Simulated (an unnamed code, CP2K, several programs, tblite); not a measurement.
Energy against volume for Mg2NiH4 (Imm2) from a database structure, at fixed shape and fractional coordinates, computed by several methods (PBE and r2SCAN, where shown, with plane waves in the unnamed code); the cell shown is that of r2SCAN. With free coordinates or axes held, a curve is too stiff, and on another method's shape its minimum isn't the method's own volume. The symmetry is Imm2 (No. 44, orthorhombic); a = 4.499 Å, b = 6.344 Å, c = 4.544 Å in the conventional setting, 9.27 Å³ an atom. Mg is surrounded by 7 H at 2.00–2.27 Å; Ni is surrounded by 4 H at 1.50–1.53 Å; H is surrounded by 1 Ni at 1.50 Å and 3 Mg at 2.00–2.27 Å; H is surrounded by 1 Ni at 1.53 Å and 4 Mg at 2.23–2.27 Å. The values are computed, spin-unpolarised, and not measurements. Energies count from each curve's lowest point; fits are third-order Birch-Murnaghan.

```xyz
7
Lattice="-2.2497 3.1721 2.2720 2.2497 -3.1721 2.2720 2.2497 3.1721 -2.2720" Properties=species:S:1:pos:R:3 pbc="T T T"
Mg    0.0000    1.6010    2.3069
Mg    2.2497    1.5711    0.0349
Ni    0.0000    0.0000    0.1745
H     2.2497   -1.7291    2.0323
H     3.3501    0.0000    1.1808
H     1.1493    0.0000    1.1808
H     2.2497    1.7291    2.0323
```

PBE, on the shape of its own relaxed cell:
```csv
V (Å³/atom),E (meV/atom)
8.918,9.59
9.203,2.29
9.487,0.00
9.772,2.06
10.056,7.85
```
V₀ = 9.49 Å³ an atom and B₀ = 81 GPa.

GFN1-xTB (tblite), on the shape of the cell shown, as a cluster of 112 atoms at the zone centre:
```
V (Å³/atom)  E (meV/atom)
      8.153        251.28
      8.709        163.66
      9.265         96.39
      9.821         43.90
     10.377          0.00
```
This method gives a far smaller gap than DFT in a full basis, or none.
The lowest point is an end point, so the minimum isn't bracketed.

PBE/SZV (CP2K), on the shape of the cell shown:
```tsv
V (Å³/atom)	E (meV/atom)
8.153	337.56
8.709	217.27
9.265	126.91
9.821	51.37
10.377	0.00
```
This method gives a far smaller gap than DFT in a full basis, or none.
The lowest point is an end point, so the minimum isn't bracketed.

Question: r2SCAN, on the shape of its own relaxed cell, gives
```csv
V (Å³/atom),E (meV/atom)
8.709,10.10
8.987,2.41
9.265,0.00
9.543,2.15
9.821,8.25
```
What equilibrium volume and bulk modulus follow?

Answer: V₀ = 9.27 Å³ an atom and B₀ = 87 GPa.

light PBE (260 eV, its own mesh), on the shape of the cell shown:
```csv
V (Å³/atom),E (meV/atom)
8.524,51.72
8.894,17.58
9.265,4.84
9.636,1.32
10.006,0.00
10.377,8.26
```
The points scatter about a smooth fit, as a low cutoff and a light mesh can make them, so no fit is quoted.

Wall-clock times, where recorded: PBE single point in the unnamed code (11 runs, 7 atoms), 0.93 to 4.8 s each on 2 threads; r2SCAN single point in the unnamed code (5 runs, 7 atoms), 12 to 13 s each on 2 threads. They ran on Arm Neoverse V1. The hosts were shared with other jobs. The unnamed code was a development build.
